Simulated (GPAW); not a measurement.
# NbCo3 (Pm-3m) in GPAW: further runs

The runs below take NbCo3 through band structure, with PBEsol+U.

Everything below comes from runs of GPAW 26.7.0. Logs are shortened: lines on timing, memory, paths and dates and some standing lists are left out, and cuts for length are marked. The log counts tension as positive stress, the text compression.

## (1) The structure

The structure is cubic, space group Pm-3m (No. 221). The conventional cell has a = 3.614 Å, b = 3.614 Å, c = 3.614 Å, α = 90.00°, β = 90.00°, γ = 90.00°. Around Nb (site symmetry m-3m) lie 12 Co at 2.56 Å. Co (site symmetry 4/mmm) is surrounded by 4 Nb at 2.56 Å and 8 Co at 2.56 Å.

The cell comes from a database or a generator and needn't be the stable form of this composition.

## (2) Band structure, PBEsol+U, collinear spin, ferromagnetic start

Input file run.py:

```python
from ase import Atoms
from ase.dft.bandgap import bandgap
from ase.io import write
from ase.units import GPa
from gpaw import GPAW, PW, setup_paths

setup_paths.insert(0, '.')

atoms = Atoms(['Nb', 'Co', 'Co', 'Co'],
              cell=[[3.6144778767, 0.0, 0.0],
                    [0.0, 3.6144778767, 0.0],
                    [0.0, 0.0, 3.6144778767]],
              scaled_positions=[[0.0, 0.0, 0.0],
                                [0.0, 0.5, 0.5],
                                [0.5, 0.0, 0.5],
                                [0.5, 0.5, 0.0]],
              pbc=True)
atoms.set_initial_magnetic_moments([0.0, 2.0, 2.0, 2.0])

calc = GPAW(mode=PW(600),
            xc='PBEsol',
            kpts={'size': (7, 7, 7), 'gamma': True},
            occupations={'name': 'fermi-dirac', 'width': 0.05},
            setups={'Co': ':d,2.0'},
            nbands=39,
            convergence={'density': 1e-05, 'energy': 1e-05},
            maxiter=150,
            txt='gpaw.txt')
atoms.calc = calc
energy = atoms.get_potential_energy()
forces = atoms.get_forces()
stress = atoms.get_stress()
calc.write('gs.gpw')
write('result.traj', atoms)
print(f'Energy: {energy:.6f} eV')
print('Forces (eV/A):')
print(forces.round(4))
print('Stress (GPa):', (stress / GPa).round(3))
print('Moments:', calc.get_magnetic_moments().round(3))
print('Fermi level:', round(calc.get_fermi_level(), 4), 'eV')
print(f'Gap: {bandgap(calc)[0]:.4f} eV, direct: {bandgap(calc, direct=True)[0]:.4f} eV')

path = atoms.cell.bandpath('GXMGRX,MR', npoints=100, eps=1e-4)
bs_calc = calc.fixed_density(kpts=path, symmetry='off', nbands=54,
                             convergence={'bands': 'CBM+6.0', 'eigenstates': 1e-6}, txt='bands.txt')
bs = bs_calc.band_structure()
bs.write('bs.json')
print(f'Gap on the path: {bandgap(bs_calc)[0]:.4f} eV')
```

Potentials or basis: PAW data sets generated in the run's folder for this functional, pw.

Run with:

```console
$ gpaw-setup -f PBEsol Co Nb
$ OMP_NUM_THREADS=1 python run.py
```

gpaw.txt:

```text
__  _  _
 | _ |_)|_||  |
 |__||  | ||/\| - 26.7.0

Input parameters:
  mode=PW(ecut=600.0),
  convergence={'density': 1e-05, 'energy': 1e-05},
  kpts=MonkhorstPack(size=(7, 7, 7), gamma=True),
  maxiter=150,
  nbands=39,
  occupations=Occupations(name='fermi-dirac', width=0.05),
  setups={'Co': ':d,2.0'},
  xc=XC(name='PBEsol')

Diagonalizing LCAO Hamiltonian
Converting LCAO to pw mode
   .--------.
  /|        |
 * |        |
 |Co        |
 | .-Co-----.
 |/   Co   /
 Nb-------*

Atoms  # Å, Bohr magnetons
|   | symbol |        x |        y |        z |    initial magnetic moments |
|---|--------|----------|----------|----------|-----------------------------|
| 0 |     Nb | 0.000000 | 0.000000 | 0.000000 | ( 0.0000,  0.0000,  0.0000) |
| 1 |     Co | 0.000000 | 1.807239 | 1.807239 | ( 0.0000,  0.0000,  2.0000) |
| 2 |     Co | 1.807239 | 0.000000 | 1.807239 | ( 0.0000,  0.0000,  2.0000) |
| 3 |     Co | 1.807239 | 1.807239 | 0.000000 | ( 0.0000,  0.0000,  2.0000) |

Unit cell  # Å
| periodic |        x |        y |        z |  lengths |    angles |
|----------|----------|----------|----------|----------|-----------|
|      yes | 3.614478 | 0.000000 | 0.000000 | 3.614478 | 90.000000 |
|      yes | 0.000000 | 3.614478 | 0.000000 | 3.614478 | 90.000000 |
|      yes | 0.000000 | 0.000000 | 3.614478 | 3.614478 | 90.000000 |

Number of symmetries: 48
Symmetry operations  # r_c * U_cc + t_c -> r_c
|    | kind |            matrix            |
|----|------|------------------------------|
|  0 |  E   |  1, 0, 0,  0, 1, 0,  0, 0, 1 |
|  1 |  σ   |  1, 0, 0,  0, 1, 0,  0, 0,-1 |
|  2 |  σ   |  1, 0, 0,  0, 0, 1,  0, 1, 0 |
|  3 |  C4  |  1, 0, 0,  0, 0, 1,  0,-1, 0 |
|  4 |  C4  |  1, 0, 0,  0, 0,-1,  0, 1, 0 |
|  5 |  σ   |  1, 0, 0,  0, 0,-1,  0,-1, 0 |
|  6 |  σ   |  1, 0, 0,  0,-1, 0,  0, 0, 1 |
|  7 |  C2  |  1, 0, 0,  0,-1, 0,  0, 0,-1 |
|  8 |  σ   |  0, 1, 0,  1, 0, 0,  0, 0, 1 |
|  9 |  C2  |  0, 1, 0,  1, 0, 0,  0, 0,-1 |
| 10 |  C3  |  0, 1, 0,  0, 0, 1,  1, 0, 0 |
| 11 |  S6  |  0, 1, 0,  0, 0, 1, -1, 0, 0 |
| 12 |  S6  |  0, 1, 0,  0, 0,-1,  1, 0, 0 |
| 13 |  C3  |  0, 1, 0,  0, 0,-1, -1, 0, 0 |
| 14 |  C4  |  0, 1, 0, -1, 0, 0,  0, 0, 1 |
| 15 |  S4  |  0, 1, 0, -1, 0, 0,  0, 0,-1 |
| 16 |  C3  |  0, 0, 1,  1, 0, 0,  0, 1, 0 |
| 17 |  S6  |  0, 0, 1,  1, 0, 0,  0,-1, 0 |
| 18 |  σ   |  0, 0, 1,  0, 1, 0,  1, 0, 0 |
| 19 |  C4  |  0, 0, 1,  0, 1, 0, -1, 0, 0 |
| 20 |  C2  |  0, 0, 1,  0,-1, 0,  1, 0, 0 |
| 21 |  S4  |  0, 0, 1,  0,-1, 0, -1, 0, 0 |
| 22 |  S6  |  0, 0, 1, -1, 0, 0,  0, 1, 0 |
| 23 |  C3  |  0, 0, 1, -1, 0, 0,  0,-1, 0 |
| 24 |  S6  |  0, 0,-1,  1, 0, 0,  0, 1, 0 |
| 25 |  C3  |  0, 0,-1,  1, 0, 0,  0,-1, 0 |
| 26 |  C4  |  0, 0,-1,  0, 1, 0,  1, 0, 0 |
| 27 |  σ   |  0, 0,-1,  0, 1, 0, -1, 0, 0 |
| 28 |  S4  |  0, 0,-1,  0,-1, 0,  1, 0, 0 |
| 29 |  C2  |  0, 0,-1,  0,-1, 0, -1, 0, 0 |
| 30 |  C3  |  0, 0,-1, -1, 0, 0,  0, 1, 0 |
| 31 |  S6  |  0, 0,-1, -1, 0, 0,  0,-1, 0 |
| 32 |  C4  |  0,-1, 0,  1, 0, 0,  0, 0, 1 |
| 33 |  S4  |  0,-1, 0,  1, 0, 0,  0, 0,-1 |
| 34 |  S6  |  0,-1, 0,  0, 0, 1,  1, 0, 0 |
| 35 |  C3  |  0,-1, 0,  0, 0, 1, -1, 0, 0 |
| 36 |  C3  |  0,-1, 0,  0, 0,-1,  1, 0, 0 |
| 37 |  S6  |  0,-1, 0,  0, 0,-1, -1, 0, 0 |
| 38 |  σ   |  0,-1, 0, -1, 0, 0,  0, 0, 1 |
| 39 |  C2  |  0,-1, 0, -1, 0, 0,  0, 0,-1 |
| 40 |  σ   | -1, 0, 0,  0, 1, 0,  0, 0, 1 |
| 41 |  C2  | -1, 0, 0,  0, 1, 0,  0, 0,-1 |
| 42 |  C2  | -1, 0, 0,  0, 0, 1,  0, 1, 0 |
| 43 |  S4  | -1, 0, 0,  0, 0, 1,  0,-1, 0 |
| 44 |  S4  | -1, 0, 0,  0, 0,-1,  0, 1, 0 |
| 45 |  C2  | -1, 0, 0,  0, 0,-1,  0,-1, 0 |
| 46 |  C2  | -1, 0, 0,  0,-1, 0,  0, 0, 1 |
| 47 |  i   | -1, 0, 0,  0,-1, 0,  0, 0,-1 |

BZ-sampling:
  Number of BZ points: 343
  Number of IBZ points: 20

  Monkhorst-Pack size: [7, 7, 7]
  Monkhorst-Pack shift: [0, 0, 0]

K-points  # in reciprocal-cell coordinates
|     |                                coordinates |     weight |
|-----|--------------------------------------------|------------|
|   0 | (  0.00000000,   0.00000000,   0.00000000) | 0.00291545 |
[... 60 lines left out ...]
    |    p |        |      25.963 |    1.058 |
    |    d |        |      18.981 |    1.005 |

    Using partial waves for Co as LCAO basis

Reference energy: -217455.193474  # eV

eigensolver:
  PPCG
  Converge bands: occupied
  niter=2

density mixing:
  MSR1-Mixer
  Pratt-step length: 0.05
  Maximum mixing coefficient: 0.75
  Old densities: 10
  SVD Regularization: 0.005
  Good broyden scale: 1.0
  Trust region scale: 1.0
  Backstep threshold: 4.0
  History deletion threshold: 6.0
  Fourier metric: weight=20.0, sigma=0.015

occupation numbers:
  Fermi-Dirac:
    width: 0.0500  # eV

poisson solver:
  ecut: 4800.0  # eV

xc functional:
  name: PBEsol with 2 nearest neighbor stencil

convergence criteria:
- Maximum integral of absolute [dens]ity change: 1e-05 electrons / valence electron
- Maximum [total energy] change in last 3 cyles: 1e-05 eV / valence electron
- Maximum integral of absolute [eigenst]ate change: 4e-08 eV^2 / valence electron
maximum number of iterations: 150

SCF iterations
|iter     | |      energy | eigst |  dens |  magmom |
|---------|-|-------------|-------|-------|---------|
|iter:   1| |  -35.809273 | +0.37 |       |  +6.0111|
|iter:   2| |  -34.350767 | -1.68 | -0.68 |  +5.8004|
|iter:   3| |  -32.906505 | -1.55 | -0.76 |  +4.7571|
|iter:   4| |  -33.133026 | -2.20 | -1.01 |  +3.6054|
|iter:   5| |  -33.369718 | -2.78 | -1.23 |  +2.2974|
|iter:   6| |  -33.413506 | -3.10 | -1.72 |  +1.6089|
|iter:   7| |  -33.419189 | -3.64 | -1.96 |  +1.7402|
|iter:   8| |  -33.427487 | -3.61 | -2.15 |  +1.7786|
|iter:   9| |  -33.429023 | -4.43 | -2.71 |  +1.8010|
|iter:  10| |  -33.430037 | -4.92 | -3.00 |  +1.8029|
|iter:  11| |  -33.430278 | -5.38 | -3.10 |  +1.8007|
|iter:  12| |  -33.430324c| -6.25 | -3.49 |  +1.7959|
|iter:  13| |  -33.430352c| -6.87 | -4.17 |  +1.7953|
|iter:  14| |  -33.430353c| -7.98c| -4.57 |  +1.7955|
|iter:  15| |  -33.430355c| -7.53c| -5.03c|  +1.7955|

Converged in 15 steps
Energy contributions relative to reference atoms: (reference = -217455.193474)

Energy contributions:
  Kinetic:          38.819299
  Coulomb:         -36.152562
  Zero:             -0.352467
  External:          0.000000
  Xc:              -35.735279
  Entropy:          -0.018693
  Spinorbit:         0.000000
  ----------------------------
  Free energy:     -33.439702
  Extrapolated:    -33.430355

dipole moment: (-23.033278, -23.033278, -23.033278)  # |e|*Ang

Total magnetic moment: (0.000000, 0.000000, 1.795480)

Local magnetic moments
|        x |        y |         z |
|----------|----------|-----------|
| 0.000000 | 0.000000 | -0.391705 |  # Nb   0
| 0.000000 | 0.000000 |  0.843537 |  # Co   1
| 0.000000 | 0.000000 |  0.843537 |  # Co   2
| 0.000000 | 0.000000 |  0.843537 |  # Co   3

Fermi level: 11.665
Eigenvalues  # (at kpt = [0.000, 0.000, 0.000])
| band index |      eig [eV] | occ [0-1] |      eig [eV] | occ [0-1] |
|------------|---------------|-----------|---------------|-----------|
|          0 |       -43.065 |     1.000 |       -43.321 |     1.000 |
|        ... |               |           |               |           |
|         10 |         7.401 |     1.000 |         7.845 |     1.000 |
|         11 |         9.471 |     1.000 |        10.572 |     1.000 |
|         12 |         9.471 |     1.000 |        10.572 |     1.000 |
|         13 |         9.471 |     1.000 |        10.572 |     1.000 |
|         14 |        10.720 |     1.000 |        11.651 |     0.571 |
|         15 |        10.720 |     1.000 |        11.651 |     0.571 |
|         16 |        10.949 |     1.000 |        12.710 |     0.000 |
|         17 |        11.358 |     0.998 |        13.132 |     0.000 |
|         18 |        11.358 |     0.998 |        13.132 |     0.000 |
|         19 |        11.358 |     0.998 |        13.132 |     0.000 |
|         20 |        13.589 |     0.000 |        14.291 |     0.000 |
|         21 |        13.589 |     0.000 |        14.291 |     0.000 |
|         22 |        14.921 |     0.000 |        14.819 |     0.000 |
|         23 |        14.921 |     0.000 |        14.819 |     0.000 |
|         24 |        14.921 |     0.000 |        14.819 |     0.000 |
|         25 |        15.335 |     0.000 |        15.402 |     0.000 |
|        ... |               |           |               |           |
|         38 |        34.403 |     0.000 |        36.641 |     0.000 |

No gap
No difference between direct/indirect transitions

Forces  # eV/Ang
|       x |       y |        z |
|---------|---------|----------|
| 0.00000 | 0.00000 |  0.00000 |  # Nb   0
| 0.00000 | 0.00000 | -0.00000 |  # Co   1
| 0.00000 | 0.00000 |  0.00000 |  # Co   2
| 0.00000 | 0.00000 |  0.00000 |  # Co   3

Stress tensor  # eV/Ang^3
|        x |        y |        z |
|----------|----------|----------|
| 0.019786 | 0.000000 | 0.000000 |
| 0.000000 | 0.019786 | 0.000000 |
| 0.000000 | 0.000000 | 0.019786 |

# Writing to gs.gpw (mode='')
```

Run time: 4.9 min. Hardware: 1 thread of Arm Neoverse V1, shared host; peak memory 0.55 GiB.

What came out:

| Property | Result |
| --- | --- |
| Free energy | -33.4397 eV |
| Pressure | -3.2 GPa |
| Band gap along the path | none (metal or under the smearing width) |
| Net moment | 1.80 μB per cell |
| Site moments | Nb -0.39; Co +0.84 μB |

Levels at the corners of the path, in eV from the Fermi level:
Spin up:
```
point  band 18  band 19  band 20  band 21  band 22  band 23  band 24  band 25
    Γ    -0.31    -0.31    -0.31     1.92     1.92     3.26     3.26     3.26
    X    -1.49    -1.38    -0.78    -0.30     0.37     0.37     1.08     2.38
    M    -1.58    -1.58    -1.37    -1.28     1.04     1.04     1.48     1.48
    Γ    -0.31    -0.31    -0.31     1.92     1.92     3.26     3.26     3.26
    R    -0.57    -0.57    -0.26     1.05     1.05     1.05     1.46     1.46
    X    -1.49    -1.38    -0.78    -0.30     0.37     0.37     1.08     2.38
    M    -1.58    -1.58    -1.37    -1.28     1.04     1.04     1.48     1.48
    R    -0.57    -0.57    -0.26     1.05     1.05     1.05     1.46     1.46
```
Spin down:
| point | band 15 | band 16 | band 17 | band 18 | band 19 | band 20 | band 21 | band 22 | band 23 | band 24 |
| --- | --- | --- | --- | --- | --- | --- | --- | --- | --- | --- |
| Γ | -0.01 | -0.01 | 1.05 | 1.47 | 1.47 | 1.47 | 2.63 | 2.63 | 3.15 | 3.15 |
| X | -0.80 | -0.79 | -0.36 | -0.33 | -0.33 | 0.35 | 0.92 | 0.92 | 1.47 | 1.97 |
| M | -1.66 | -1.66 | -0.72 | -0.72 | -0.72 | -0.38 | 0.39 | 1.55 | 1.55 | 1.76 |
| Γ | -0.01 | -0.01 | 1.05 | 1.47 | 1.47 | 1.47 | 2.63 | 2.63 | 3.15 | 3.15 |
| R | -1.07 | -1.07 | -0.34 | 0.88 | 0.88 | 0.88 | 1.18 | 1.18 | 1.18 | 2.36 |
| X | -0.80 | -0.79 | -0.36 | -0.33 | -0.33 | 0.35 | 0.92 | 0.92 | 1.47 | 1.97 |
| M | -1.66 | -1.66 | -0.72 | -0.72 | -0.72 | -0.38 | 0.39 | 1.55 | 1.55 | 1.76 |
| R | -1.07 | -1.07 | -0.34 | 0.88 | 0.88 | 0.88 | 1.18 | 1.18 | 1.18 | 2.36 |

Caveat: the U is typed as a test and isn't derived for this compound. The state reached can hang on the start; a lower one may exist.

(Continued in part 2 of 2.)
